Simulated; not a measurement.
Predict the output of the script below (the DFT code, driven from Python).

The script, `yrh2_bands.py`:
```python
"""Band structure of YRh2."""

import dft as az
from ase import Atoms
import numpy as np

atoms = Atoms(
    ["Y", "Y", "Rh", "Rh", "Rh", "Rh"],
    scaled_positions=[
        (0.0, 0.0, 0.0),
        (0.25, 0.25, 0.25),
        (0.625, 0.625, 0.625),
        (0.125, 0.625, 0.625),
        (0.625, 0.625, 0.125),
        (0.625, 0.125, 0.625),
    ],
    cell=[
        (0.0, 3.749, 3.749),
        (3.749, 0.0, 3.749),
        (3.749, 3.749, 0.0),
    ],
    pbc=True,
)
xtal = az.Crystal.from_ase(atoms)

# high-symmetry points in fractions of the reciprocal vectors
path = [
    ("G", (0.0, 0.0, 0.0)),
    ("X", (0.5, 0.0, 0.5)),
    ("U", (0.625, 0.25, 0.625)),
]
model = (
    xtal.calculation()
    .functional("PBE")
    .basis(470)
    .kpoints(5, 5, 5)
    .occupations("Marzari-Vanderbilt")
    .band_structure([point for _, point in path], intervals=4)
    .forces()
)
def show(event):
    row = event["data"]
    if event["event"] == "scf_iter" and row.get("free_energy_ev") is not None:
        print(f"  iteration {row['iter']:3d}  F = {row['free_energy_ev']:.6f} eV  residual {row['dr2_ev']:.2e}")


result = model.session().plan().execute(on_event=show)
r = result.report

energy = r["free_energy_ev"]
print("YRh2: {:.6f} eV = {:.6f} Ry = {:.6f} Ha".format(energy, energy / 13.605693, energy / 27.211386))
print("Fermi level {:.4f} eV, {} k-points, {} symmetry operations".format(r["fermi_energy_ev"], r["n_kpoints"], r["n_symmetry_ops"]))

# forces, one row an atom
print("forces (eV/A)")
for site, force in zip(result.lattice.sites, r["forces_ev_ang"]):
    print(f"  {site.symbol:2s} {force[0]:9.4f} {force[1]:9.4f} {force[2]:9.4f}")

bands = result.band_structure()
fermi = bands.fermi_energy_ev
for spin, channel in enumerate(bands.channels):
    print("channel", spin, "- levels within 4 eV of the Fermi level")
    for i, (label, _) in enumerate(path):
        levels = channel.eigenvalues_ev[i * 4] - fermi
        print(f"  {label:3s}", " ".join(f"{e:7.3f}" for e in levels if abs(e) < 4))
```

```console
$ python yrh2_bands.py
  iteration   6  F = -33313.254323 eV  residual 3.07e-08
YRh2: -33313.254323 eV = -2448.479054 Ry = -1224.239527 Ha
Fermi level 17.6187 eV, 10 k-points, 48 symmetry operations
forces (eV/A)
  Y     0.0000   -0.0000    0.0000
  Y     0.0000   -0.0000    0.0000
  Rh    0.0000   -0.0000   -0.0000
  Rh    0.0000   -0.0000    0.0000
  Rh    0.0000   -0.0000    0.0000
  Rh    0.0000    0.0000    0.0000
channel 0 - levels within 4 eV of the Fermi level
  G    -3.719  -3.719  -3.458  -3.458  -3.458  -0.944  -0.944  -0.944  -0.793  -0.793  -0.793  -0.762  -0.762  -0.482  -0.482   0.425   0.425   0.425   1.374   1.374   1.374   2.137   2.451   2.451   2.451
  X    -3.688  -3.688  -3.501  -3.501  -3.462  -3.462  -2.497  -2.497  -2.495  -2.495  -2.493  -2.493  -2.265  -2.265  -1.890  -1.890  -0.713  -0.713  -0.657  -0.657   0.575   0.575   2.225   2.225   3.217   3.217   3.273   3.273
  U    -3.826  -3.639  -3.435  -3.341  -3.277  -3.250  -2.922  -2.822  -2.592  -2.446  -2.354  -1.873  -1.782  -1.528  -1.425  -1.082  -1.047  -0.492  -0.130   0.602   1.019   1.898   2.119   2.698   2.902   2.974   3.940
```

Absolute energies stand on the zero of these potentials, so only differences at equal settings mean something. A total without «per atom» is that of the cell as typed. The run is spin-unpolarised. The computed bands are complete only to about 2.5 eV above the Fermi level. The mesh is modest for a metal, so energies can be off by several to tens of meV an atom and pressures by half a GPa or more; differences at equal mesh fare better. The zero of the levels is a convention of the potentials, so an absolute Fermi energy is no work function. The starting cell is as deposited in a crystallographic database; the results hold for this polymorph, which needn't be the stable one. Gaps and levels are Kohn-Sham values on a finite set of k-points, without spin-orbit coupling. Cost: roughly 5 core-seconds.

(Lines on the test bed's own set-up are left out of the output.)
